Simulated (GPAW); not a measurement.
# InAs (F-43m) in GPAW: a series of runs

Aim: see how the results for InAs move with the level of theory and the settings. Levels: PBEsol+D3(BJ), PBEsol+D4, RPBE+D3(BJ), RPBE+D4. Tasks: relaxation of cell and atoms.

All numbers are computed with GPAW 26.7.0; they aren't measurements. Logs are shortened: lines on timing, memory, paths and dates and some standing lists are left out, and cuts for length are marked. The log counts tension as positive stress, the text compression.

## Step 1: The structure

Symmetry: F-43m, No. 216, cubic system. Conventional cell: a = 6.036 Å, b = 6.036 Å, c = 6.036 Å, α = 90.00°, β = 90.00°, γ = 90.00°. In (site symmetry -43m) has 4 As at 2.61 Å as nearest neighbours. Around As (site symmetry -43m) lie 4 In at 2.61 Å.

## Step 2: Relaxation of cell and atoms, PBEsol+D3(BJ)

File run.py:

```python
from ase.calculators.mixing import SumCalculator
from ase.filters import FrechetCellFilter
from ase.io import read, write
from ase.optimize import BFGS
from dftd3.ase import DFTD3
from gpaw import GPAW, PW, setup_paths

setup_paths.insert(0, '.')

atoms = read('InAs.xyz')

calc = GPAW(mode=PW(600),
            xc='PBEsol',
            kpts={'size': (8, 8, 8), 'gamma': True},
            occupations={'name': 'fermi-dirac', 'width': 0.05},
            nbands=18,
            convergence={'density': 1e-05, 'forces': 0.0001},
            maxiter=150,
            txt='gpaw.txt')
atoms.calc = SumCalculator([calc, DFTD3(method='pbesol', damping='d3bj')])
opt = BFGS(FrechetCellFilter(atoms), trajectory='relax.traj', logfile='-')
done = opt.run(fmax=0.02, steps=60)
calc.write('gs.gpw')
write('result.traj', atoms)
print('Converged:', done)
print('Cell:', atoms.cell.cellpar().round(4))
print('Volume:', round(atoms.get_volume(), 4))
print(atoms.get_scaled_positions().round(5))
```

File InAs.xyz:

```xyz
2
Lattice="0.0000000000 3.0180000000 3.0180000000 3.0180000000 0.0000000000 3.0180000000 3.0180000000 3.0180000000 0.0000000000" Properties=species:S:1:pos:R:3 pbc="T T T"
In     0.0000000000      0.0000000000      0.0000000000
As     4.5270000000      4.5270000000      4.5270000000
```

Potentials or basis: PAW data sets generated in the run's folder for this functional, pw.

Started as:

```console
$ gpaw-setup -f PBEsol As In
$ OMP_NUM_THREADS=1 python run.py
```

gpaw.txt:

```text
__  _  _
 | _ |_)|_||  |
 |__||  | ||/\| - 26.7.0

Input parameters:
  mode=PW(ecut=600.0),
  convergence={'density': 1e-05, 'forces': 0.0001},
  kpts=MonkhorstPack(size=(8, 8, 8), gamma=True),
  maxiter=150,
  nbands=18,
  occupations=Occupations(name='fermi-dirac', width=0.05),
  xc=XC(name='PBEsol')

Diagonalizing LCAO Hamiltonian
Converting LCAO to pw mode

                     As

       In

Atoms  # Å, Bohr magnetons
|   | symbol |        x |        y |        z |    initial magnetic moments |
|---|--------|----------|----------|----------|-----------------------------|
| 0 |     In | 0.000000 | 0.000000 | 0.000000 | ( 0.0000,  0.0000,  0.0000) |
| 1 |     As | 4.527000 | 4.527000 | 4.527000 | ( 0.0000,  0.0000,  0.0000) |

Unit cell  # Å
| periodic |        x |        y |        z |  lengths |    angles |
|----------|----------|----------|----------|----------|-----------|
|      yes | 0.000000 | 3.018000 | 3.018000 | 4.268097 | 60.000000 |
|      yes | 3.018000 | 0.000000 | 3.018000 | 4.268097 | 60.000000 |
|      yes | 3.018000 | 3.018000 | 0.000000 | 4.268097 | 60.000000 |

Number of symmetries: 24
Symmetry operations  # r_c * U_cc + t_c -> r_c
|    | kind |            matrix            |
|----|------|------------------------------|
|  0 |  E   |  1, 0, 0,  0, 1, 0,  0, 0, 1 |
|  1 |  σ   |  1, 0, 0,  0, 0, 1,  0, 1, 0 |
|  2 |  σ   |  1, 0,-1,  0, 1,-1,  0, 0,-1 |
|  3 |  C3  |  1, 0,-1,  0, 0,-1,  0, 1,-1 |
|  4 |  C3  |  1,-1, 0,  0,-1, 1,  0,-1, 0 |
|  5 |  σ   |  1,-1, 0,  0,-1, 0,  0,-1, 1 |
|  6 |  σ   |  0, 1, 0,  1, 0, 0,  0, 0, 1 |
|  7 |  C3  |  0, 1, 0,  0, 0, 1,  1, 0, 0 |
|  8 |  C2  |  0, 1,-1,  1, 0,-1,  0, 0,-1 |
|  9 |  S4  |  0, 1,-1,  0, 0,-1,  1, 0,-1 |
| 10 |  C3  |  0, 0, 1,  1, 0, 0,  0, 1, 0 |
| 11 |  σ   |  0, 0, 1,  0, 1, 0,  1, 0, 0 |
| 12 |  S4  |  0, 0,-1,  1, 0,-1,  0, 1,-1 |
| 13 |  C3  |  0, 0,-1,  0, 1,-1,  1, 0,-1 |
| 14 |  S4  |  0,-1, 1,  1,-1, 0,  0,-1, 0 |
| 15 |  C2  |  0,-1, 1,  0,-1, 0,  1,-1, 0 |
| 16 |  C3  |  0,-1, 0,  1,-1, 0,  0,-1, 1 |
| 17 |  S4  |  0,-1, 0,  0,-1, 1,  1,-1, 0 |
| 18 |  S4  | -1, 1, 0, -1, 0, 1, -1, 0, 0 |
| 19 |  C3  | -1, 1, 0, -1, 0, 0, -1, 0, 1 |
| 20 |  C3  | -1, 0, 1, -1, 1, 0, -1, 0, 0 |
| 21 |  S4  | -1, 0, 1, -1, 0, 0, -1, 1, 0 |
| 22 |  σ   | -1, 0, 0, -1, 1, 0, -1, 0, 1 |
| 23 |  C2  | -1, 0, 0, -1, 0, 1, -1, 1, 0 |
[... 123 lines left out ...]
xc functional:
  name: PBEsol with 2 nearest neighbor stencil

convergence criteria:
- Maximum integral of absolute [dens]ity change: 1e-05 electrons / valence electron
- Maximum change in the atomic [forces] across last 2 cycles: 0.0001 eV/Ang OR
Maximum error relative to the maximum force is below inf
- Maximum [total energy] change in last 3 cyles: 0.0005 eV / valence electron
- Maximum integral of absolute [eigenst]ate change: 4e-08 eV^2 / valence electron
maximum number of iterations: 150

SCF iterations
|iter     | |      energy | eigst |  dens |force |
|---------|-|-------------|-------|-------|------|
|iter:   1| |   -8.940564 | -0.34 |       |      |
|iter:   2| |   -8.896763 | -2.36 | -1.19 |      |
|iter:   3| |   -8.717573 | -1.99 | -1.23 |      |
|iter:   4| |   -8.716189 | -3.40 | -1.82 |      |
|iter:   5| |   -8.716028c| -4.23 | -2.37 |      |
|iter:   6| |   -8.716050c| -5.71 | -3.16 |      |
|iter:   7| |   -8.716053c| -6.60 | -3.62 |      |
|iter:   8| |   -8.716053c| -8.30c| -4.64 |      |
|iter:   9| |   -8.716053c| -8.53c| -5.34c|      |
|iter:  10| |   -8.716053c| -9.03c| -6.03c|-16.07c|

Converged in 10 steps
Energy contributions relative to reference atoms: (reference = -221362.052302)

Energy contributions:
  Kinetic:          24.361451
  Coulomb:         -22.481134
  Zero:              0.130961
  External:          0.000000
  Xc:              -10.727065
  Entropy:          -0.000532
  Spinorbit:         0.000000
  ----------------------------
  Free energy:      -8.716319
  Extrapolated:     -8.716053

dipole moment: (-17.152613, -17.152613, -17.152613)  # |e|*Ang

Fermi level: 4.815
Eigenvalues  # (at kpt = [0.000, 0.000, 0.000])
| band index |      eig [eV] | occ [0-2] |
|------------|---------------|-----------|
|          0 |        -9.496 |     2.000 |
|        ... |               |           |
|          2 |        -9.496 |     2.000 |
|          3 |        -9.365 |     2.000 |
|          4 |        -9.365 |     2.000 |
|          5 |        -7.156 |     2.000 |
|          6 |         4.517 |     1.995 |
|          7 |         4.768 |     1.435 |
[... 8 lines left out ...]
|         16 |        15.142 |     0.000 |
|         17 |        15.142 |     0.000 |

No gap
No difference between direct/indirect transitions

Stress tensor  # eV/Ang^3
|         x |         y |         z |
|-----------|-----------|-----------|
| -0.008162 | -0.000000 | -0.000000 |
| -0.000000 | -0.008162 |  0.000000 |
| -0.000000 |  0.000000 | -0.008162 |

Forces  # eV/Ang
|        x |        y |        z |
|----------|----------|----------|
| -0.00000 |  0.00000 |  0.00000 |  # In   0
| -0.00000 | -0.00000 | -0.00000 |  # As   1

Interpolating wave functions to new cell

                     As

       In

Atoms  # Å, Bohr magnetons
|   | symbol |         x |        y |         z |    initial magnetic moments |
|---|--------|-----------|----------|-----------|-----------------------------|
| 0 |     In | -0.000000 | 0.000000 | -0.000000 | ( 0.0000,  0.0000,  0.0000) |
| 1 |     As |  4.524117 | 4.524117 |  4.524117 | ( 0.0000,  0.0000,  0.0000) |

Unit cell  # Å
| periodic |        x |        y |         z |  lengths |    angles |
|----------|----------|----------|-----------|----------|-----------|
|      yes | 0.000000 | 3.016078 |  3.016078 | 4.265378 | 60.000000 |
|      yes | 3.016078 | 0.000000 |  3.016078 | 4.265378 | 60.000000 |
|      yes | 3.016078 | 3.016078 | -0.000000 | 4.265378 | 60.000000 |

Number of symmetries: 24
Symmetry operations  # r_c * U_cc + t_c -> r_c
|    | kind |            matrix            |
|----|------|------------------------------|
|  0 |  E   |  1, 0, 0,  0, 1, 0,  0, 0, 1 |
|  1 |  σ   |  1, 0, 0,  0, 0, 1,  0, 1, 0 |
|  2 |  σ   |  1, 0,-1,  0, 1,-1,  0, 0,-1 |
|  3 |  C3  |  1, 0,-1,  0, 0,-1,  0, 1,-1 |
|  4 |  C3  |  1,-1, 0,  0,-1, 1,  0,-1, 0 |
|  5 |  σ   |  1,-1, 0,  0,-1, 0,  0,-1, 1 |
|  6 |  σ   |  0, 1, 0,  1, 0, 0,  0, 0, 1 |
|  7 |  C3  |  0, 1, 0,  0, 0, 1,  1, 0, 0 |
|  8 |  C2  |  0, 1,-1,  1, 0,-1,  0, 0,-1 |
|  9 |  S4  |  0, 1,-1,  0, 0,-1,  1, 0,-1 |
| 10 |  C3  |  0, 0, 1,  1, 0, 0,  0, 1, 0 |
| 11 |  σ   |  0, 0, 1,  0, 1, 0,  1, 0, 0 |
| 12 |  S4  |  0, 0,-1,  1, 0,-1,  0, 1,-1 |
| 13 |  C3  |  0, 0,-1,  0, 1,-1,  1, 0,-1 |
| 14 |  S4  |  0,-1, 1,  1,-1, 0,  0,-1, 0 |
| 15 |  C2  |  0,-1, 1,  0,-1, 0,  1,-1, 0 |
| 16 |  C3  |  0,-1, 0,  1,-1, 0,  0,-1, 1 |
| 17 |  S4  |  0,-1, 0,  0,-1, 1,  1,-1, 0 |
| 18 |  S4  | -1, 1, 0, -1, 0, 1, -1, 0, 0 |
| 19 |  C3  | -1, 1, 0, -1, 0, 0, -1, 0, 1 |
| 20 |  C3  | -1, 0, 1, -1, 1, 0, -1, 0, 0 |
| 21 |  S4  | -1, 0, 1, -1, 0, 0, -1, 1, 0 |
| 22 |  σ   | -1, 0, 0, -1, 1, 0, -1, 0, 1 |
| 23 |  C2  | -1, 0, 0, -1, 0, 1, -1, 1, 0 |
[... 165 lines left out ...]
|------------|---------------|-----------|
|          0 |        -9.480 |     2.000 |
|        ... |               |           |
|          2 |        -9.480 |     2.000 |
|          3 |        -9.348 |     2.000 |
|          4 |        -9.348 |     2.000 |
|          5 |        -7.148 |     2.000 |
|          6 |         4.547 |     1.994 |
|          7 |         4.789 |     1.434 |
[... 8 lines left out ...]
|         16 |        15.166 |     0.000 |
|         17 |        15.166 |     0.000 |

No gap
No difference between direct/indirect transitions

Stress tensor  # eV/Ang^3
|         x |         y |         z |
|-----------|-----------|-----------|
| -0.008910 | -0.000000 | -0.000000 |
| -0.000000 | -0.008910 |  0.000000 |
| -0.000000 |  0.000000 | -0.008910 |

Forces  # eV/Ang
|       x |        y |        z |
|---------|----------|----------|
| 0.00000 | -0.00000 | -0.00000 |  # In   0
| 0.00000 |  0.00000 |  0.00000 |  # As   1

Interpolating wave functions to new cell

                     As

       In

Atoms  # Å, Bohr magnetons
|   | symbol |         x |         y |         z |    initial magnetic moments |
|---|--------|-----------|-----------|-----------|-----------------------------|
| 0 |     In | -0.000000 | -0.000000 | -0.000000 | ( 0.0000,  0.0000,  0.0000) |
| 1 |     As |  4.513826 |  4.513826 |  4.513826 | ( 0.0000,  0.0000,  0.0000) |

Unit cell  # Å
| periodic |        x |        y |        z |  lengths |    angles |
|----------|----------|----------|----------|----------|-----------|
|      yes | 0.000000 | 3.009217 | 3.009217 | 4.255676 | 60.000000 |
|      yes | 3.009217 | 0.000000 | 3.009217 | 4.255676 | 60.000000 |
|      yes | 3.009217 | 3.009217 | 0.000000 | 4.255676 | 60.000000 |

Number of symmetries: 24
Symmetry operations  # r_c * U_cc + t_c -> r_c
|    | kind |            matrix            |
|----|------|------------------------------|
|  0 |  E   |  1, 0, 0,  0, 1, 0,  0, 0, 1 |
|  1 |  σ   |  1, 0, 0,  0, 0, 1,  0, 1, 0 |
|  2 |  σ   |  1, 0,-1,  0, 1,-1,  0, 0,-1 |
|  3 |  C3  |  1, 0,-1,  0, 0,-1,  0, 1,-1 |
|  4 |  C3  |  1,-1, 0,  0,-1, 1,  0,-1, 0 |
|  5 |  σ   |  1,-1, 0,  0,-1, 0,  0,-1, 1 |
|  6 |  σ   |  0, 1, 0,  1, 0, 0,  0, 0, 1 |
|  7 |  C3  |  0, 1, 0,  0, 0, 1,  1, 0, 0 |
|  8 |  C2  |  0, 1,-1,  1, 0,-1,  0, 0,-1 |
|  9 |  S4  |  0, 1,-1,  0, 0,-1,  1, 0,-1 |
| 10 |  C3  |  0, 0, 1,  1, 0, 0,  0, 1, 0 |
| 11 |  σ   |  0, 0, 1,  0, 1, 0,  1, 0, 0 |
| 12 |  S4  |  0, 0,-1,  1, 0,-1,  0, 1,-1 |
| 13 |  C3  |  0, 0,-1,  0, 1,-1,  1, 0,-1 |
| 14 |  S4  |  0,-1, 1,  1,-1, 0,  0,-1, 0 |
| 15 |  C2  |  0,-1, 1,  0,-1, 0,  1,-1, 0 |
| 16 |  C3  |  0,-1, 0,  1,-1, 0,  0,-1, 1 |
| 17 |  S4  |  0,-1, 0,  0,-1, 1,  1,-1, 0 |
| 18 |  S4  | -1, 1, 0, -1, 0, 1, -1, 0, 0 |
| 19 |  C3  | -1, 1, 0, -1, 0, 0, -1, 0, 1 |
| 20 |  C3  | -1, 0, 1, -1, 1, 0, -1, 0, 0 |
| 21 |  S4  | -1, 0, 1, -1, 0, 0, -1, 1, 0 |
| 22 |  σ   | -1, 0, 0, -1, 1, 0, -1, 0, 1 |
| 23 |  C2  | -1, 0, 0, -1, 0, 1, -1, 1, 0 |
[... 120 lines left out ...]
poisson solver:
  ecut: 4800.0  # eV

xc functional:
  name: PBEsol with 2 nearest neighbor stencil

convergence criteria:
- Maximum integral of absolute [dens]ity change: 1e-05 electrons / valence electron
- Maximum change in the atomic [forces] across last 2 cycles: 0.0001 eV/Ang OR
Maximum error relative to the maximum force is below inf
- Maximum [total energy] change in last 3 cyles: 0.0005 eV / valence electron
- Maximum integral of absolute [eigenst]ate change: 4e-08 eV^2 / valence electron
maximum number of iterations: 150

SCF iterations
|iter     | |      energy | eigst |  dens |force |
|---------|-|-------------|-------|-------|------|
|iter:   1| |   -8.713408 | -2.54 |       |      |
|iter:   2| |   -8.713040 | -4.89 | -2.36 |      |
|iter:   3| |   -8.711209c| -4.27 | -2.40 |      |
|iter:   4| |   -8.711189c| -5.27 | -3.10 |      |
|iter:   5| |   -8.711197c| -5.78 | -3.45 |      |
|iter:   6| |   -8.711196c| -7.89c| -4.57 |      |
|iter:   7| |   -8.711196c| -8.47c| -5.01c|      |
|iter:   8| |   -8.711196c| -8.68c| -5.54c|-16.21c|

Converged in 8 steps
Energy contributions relative to reference atoms: (reference = -221362.052302)

Energy contributions:
  Kinetic:          25.173853
  Coulomb:         -23.137640
  Zero:              0.130781
  External:          0.000000
  Xc:              -10.877926
  Entropy:          -0.000529
  Spinorbit:         0.000000
  ----------------------------
  Free energy:      -8.711461
  Extrapolated:     -8.711196

dipole moment: (-17.083856, -17.083856, -17.083856)  # |e|*Ang

Fermi level: 4.907
Eigenvalues  # (at kpt = [0.000, 0.000, 0.000])
| band index |      eig [eV] | occ [0-2] |
|------------|---------------|-----------|
|          0 |        -9.423 |     2.000 |
|        ... |               |           |
|          2 |        -9.423 |     2.000 |
|          3 |        -9.288 |     2.000 |
|          4 |        -9.288 |     2.000 |
|          5 |        -7.121 |     2.000 |
|          6 |         4.653 |     1.988 |
|          7 |         4.861 |     1.432 |
[... 8 lines left out ...]
|         16 |        15.250 |     0.000 |
|         17 |        15.250 |     0.000 |

No gap
No difference between direct/indirect transitions

Stress tensor  # eV/Ang^3
|         x |         y |         z |
|-----------|-----------|-----------|
| -0.011651 | -0.000000 |  0.000000 |
| -0.000000 | -0.011651 |  0.000000 |
|  0.000000 |  0.000000 | -0.011651 |

Forces  # eV/Ang
|       x |       y |        z |
|---------|---------|----------|
| 0.00000 | 0.00000 | -0.00000 |  # In   0
| 0.00000 | 0.00000 | -0.00000 |  # As   1

# Writing to gs.gpw (mode='')
```

Run time: 45 s. Hardware: 1 thread of Arm Neoverse V1, shared host; peak memory 0.2 GiB.

What came out:

- Free energy: -9.3510 eV
- Relaxed volume: 27.25 Å³/atom
- Relaxed cell: a = 4.256 Å, b = 4.256 Å, c = 4.256 Å, α = 60.00°, β = 60.00°, γ = 60.00°
- Space group after relaxing (to 0.05 Å): F-43m (No. 216)
- Energy gained by relaxing: 0.3 meV/atom
- Ionic steps: 3
- Pressure after relaxing: 0.0 GPa
- Band gap on the k mesh: none (metal or under the smearing width)
- Dispersion energy per atom: -0.320 eV

Step by step:
```tsv
step	energy change (eV)	largest force (eV/Å)	pressure (GPa)	volume (Å³)
1	0.0000	0.0000	-0.52	54.98
2	-0.0003	0.0000	-0.41	54.87
3	-0.0007	0.0000	0.01	54.50
```

Final structure:
```yaml
crystal:
  lattice:
    - [0.00000, 3.00922, 3.00922]
    - [3.00922, 0.00000, 3.00922]
    - [3.00922, 3.00922, 0.00000]
  atoms:
    - { symbol: In, position: [0.00000, 0.00000, 0.00000] }
    - { symbol: As, position: [0.75000, 0.75000, 0.75000] }
```

Levels at points of the mesh, in eV from the Fermi level:
```
           k point  band 5  band 6  band 7  band 8  band 9  band 10  band 11  band 12  band 13  band 14
(0.00, 0.00, 0.00)  -14.20  -12.03   -0.25   -0.05   -0.05    -0.05     3.80     3.80     3.80     7.37
(0.50, 0.50, 0.00)  -14.17   -9.93   -5.98   -2.45   -2.45     1.37     1.95     9.13     9.27     9.27
(0.50, 0.50, 0.50)  -14.19  -10.49   -5.93   -1.07   -1.07     0.86     4.58     4.58     6.70     8.95
```

Caveat: the real-space grid changes only in steps as the cell moves; pairwise dispersion overbinds metals, which lowers pressure and volume; this crystal is a semiconductor, whose small gap the functional closes, so the metal is an error of the method.

## Step 3: Relaxation of cell and atoms, PBEsol+D4

run.py, as its differences from that of step 2:

```diff
@@ -3,4 +3,4 @@
 from ase.io import read, write
-from ase.optimize import BFGS
-from dftd3.ase import DFTD3
+from ase.optimize import FIRE
+from dftd4.ase import DFTD4
 from gpaw import GPAW, PW, setup_paths
@@ -19,5 +19,5 @@
             txt='gpaw.txt')
-atoms.calc = SumCalculator([calc, DFTD3(method='pbesol', damping='d3bj')])
-opt = BFGS(FrechetCellFilter(atoms), trajectory='relax.traj', logfile='-')
-done = opt.run(fmax=0.02, steps=60)
+atoms.calc = SumCalculator([calc, DFTD4(method='pbesol')])
+opt = FIRE(FrechetCellFilter(atoms), trajectory='relax.traj', logfile='-')
+done = opt.run(fmax=0.02, steps=100)
 calc.write('gs.gpw')
```

InAs.xyz is that of step 2.

Potentials or basis: PAW data sets generated in the run's folder for this functional, pw.

Started as:

```console
$ gpaw-setup -f PBEsol As In
$ OMP_NUM_THREADS=1 python run.py
```

Wall time 80 s (1 thread of Arm Neoverse V1, shared host); peak memory 0.28 GiB.

Results (log left out):

```yaml
Free_energy: -9.1237 eV
Relaxed_volume: 27.53 Å³/atom
Relaxed_cell: a = 4.270 Å, b = 4.270 Å, c = 4.270 Å, α = 60.00°, β = 60.00°, γ = 60.00°
Space_group_after_relaxing_to_0.05_Å: F-43m (No. 216)
Energy_gained_by_relaxing: 0.0 meV/atom
Ionic_steps: 3
Pressure_after_relaxing: 0.1 GPa
Band_gap_on_the_k_mesh: none (metal or under the smearing width)
Dispersion_energy_per_atom: -0.203 eV
```

Final structure:
```
CELL_PARAMETERS angstrom
0.00000 3.01942 3.01942
3.01942 0.00000 3.01942
3.01942 3.01942 0.00000
ATOMIC_POSITIONS crystal
In 0.00000 0.00000 0.00000
As 0.75000 0.75000 0.75000
```

Levels at points of the mesh, in eV from the Fermi level:
```tsv
k point	band 6	band 7	band 8	band 9	band 10	band 11	band 12	band 13
(0.00, 0.00, 0.00)	-11.96	-0.31	-0.05	-0.05	-0.05	3.80	3.80	3.80
(0.50, 0.00, 0.00)	-10.46	-5.88	-1.06	-1.06	0.84	4.58	4.58	6.69
(0.50, 0.50, 0.00)	-9.91	-5.94	-2.42	-2.42	1.39	1.94	9.06	9.19
(0.50, 0.50, 0.50)	-10.46	-5.88	-1.06	-1.06	0.84	4.58	4.58	6.69
```

Caveat: the real-space grid changes only in steps as the cell moves; pairwise dispersion overbinds metals, which lowers pressure and volume; this crystal is a semiconductor, whose small gap the functional closes, so the metal is an error of the method.

## Step 4: Relaxation of cell and atoms, RPBE+D3(BJ)

run.py, as its differences from that of step 3:

```diff
@@ -4,6 +4,4 @@
 from ase.optimize import FIRE
-from dftd4.ase import DFTD4
-from gpaw import GPAW, PW, setup_paths
-
-setup_paths.insert(0, '.')
+from dftd3.ase import DFTD3
+from gpaw import GPAW, PW
 
@@ -12,3 +10,3 @@
 calc = GPAW(mode=PW(600),
-            xc='PBEsol',
+            xc='RPBE',
             kpts={'size': (8, 8, 8), 'gamma': True},
@@ -19,5 +17,5 @@
             txt='gpaw.txt')
-atoms.calc = SumCalculator([calc, DFTD4(method='pbesol')])
+atoms.calc = SumCalculator([calc, DFTD3(method='rpbe', damping='d3bj')])
 opt = FIRE(FrechetCellFilter(atoms), trajectory='relax.traj', logfile='-')
-done = opt.run(fmax=0.02, steps=100)
+done = opt.run(fmax=0.05, steps=100)
 calc.write('gs.gpw')
```

InAs.xyz is that of step 3.

Potentials or basis: the program's PAW data sets (release 1.2.1) made for this functional, pw.

Started as:

```console
$ OMP_NUM_THREADS=1 python run.py
```

Run time: 2.5 min. Hardware: 1 thread of Arm Neoverse V1, shared host; peak memory 0.32 GiB.

It converged, with:

```
Free energy                            : -10.2713 eV
Relaxed volume                         : 25.55 Å³/atom
Relaxed cell                           : a = 4.165 Å, b = 4.165 Å, c = 4.165 Å, α = 60.00°, β = 60.00°, γ = 60.00°
Space group after relaxing (to 0.05 Å) : F-43m (No. 216)
Energy gained by relaxing              : 25.2 meV/atom
Ionic steps                            : 11
Pressure after relaxing                : 0.2 GPa
Band gap on the k mesh                 : 0.34 eV, direct
Dispersion energy per atom             : -1.646 eV
```

The path:
```tsv
step	energy change (eV)	largest force (eV/Å)	pressure (GPa)	volume (Å³)
1	0.0000	0.0000	-4.14	54.98
2	-0.0140	0.0000	-3.60	54.39
3	-0.0342	0.0000	-2.50	53.33
4	-0.0487	0.0000	-0.89	51.96
5	-0.0478	0.0000	1.09	50.51
6	-0.0480	0.0000	1.04	50.54
7	-0.0484	0.0000	0.95	50.61
8	-0.0490	0.0000	0.81	50.70
9	-0.0495	0.0000	0.65	50.82
10	-0.0500	0.0000	0.45	50.95
11	-0.0504	0.0000	0.24	51.10
```

Final structure:
```yaml
crystal:
  lattice:
    - [0.00000, 2.94536, 2.94536]
    - [2.94536, 0.00000, 2.94536]
    - [2.94536, 2.94536, 0.00000]
  atoms:
    - { symbol: In, position: [0.00000, 0.00000, 0.00000] }
    - { symbol: As, position: [0.75000, 0.75000, 0.75000] }
```

Levels at points of the mesh, in eV from the valence-band top:
| k point | band 7 | band 8 | band 9 | band 10 | band 11 | band 12 |
| --- | --- | --- | --- | --- | --- | --- |
| (0.00, 0.00, 0.00) | 0.00 | 0.00 | 0.00 | 0.34 | 3.95 | 3.95 |
| (0.50, 0.50, 0.00) | -6.15 | -2.60 | -2.60 | 1.51 | 2.15 | 9.85 |
| (0.50, 0.50, 0.50) | -6.15 | -1.11 | -1.11 | 1.23 | 4.75 | 4.75 |

Caveat: the real-space grid changes only in steps as the cell moves; spin-orbit coupling is left out, which moves the levels of the heavy elements.

(Continued in part 2 of 2.)
